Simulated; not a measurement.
The system is Cd.

```
CELL_PARAMETERS angstrom
3.09307 0.00000 0.00000
-1.54653 2.67868 0.00000
0.00000 0.00000 10.43074
ATOMIC_POSITIONS crystal
Cd 0.66667 0.33333 0.75000
Cd 0.00000 0.00000 0.50000
Cd 0.33333 0.66667 0.25000
Cd 0.00000 0.00000 0.00000
```

Program: an electronic-structure code. Alike in all runs: task band structure; potentials or basis all-electron LAPW, scalar-relativistic; no spin polarisation; cell as given; k mesh 10 × 10 × 3; cutoff (eV) 189; smearing fermi-dirac 0.05 eV; basis error allowed 0.002 eV/atom.

Order these runs on this cell by their pressure, lowest first.
A. level LDA
B. level r2SCAN
C. level PBE
D. level PBEsol

A (-4.4 GPa), D (-1.7 GPa), B (0.2 GPa), C (2.7 GPa).

Not every run made on this cell is shown here.

Time and hardware: 4 timed runs behind this (inputs of 4 atoms) took 24 to 29 s of wall time each, on 2 threads of Arm Neoverse V1. The hosts were shared, and the program was a development build.
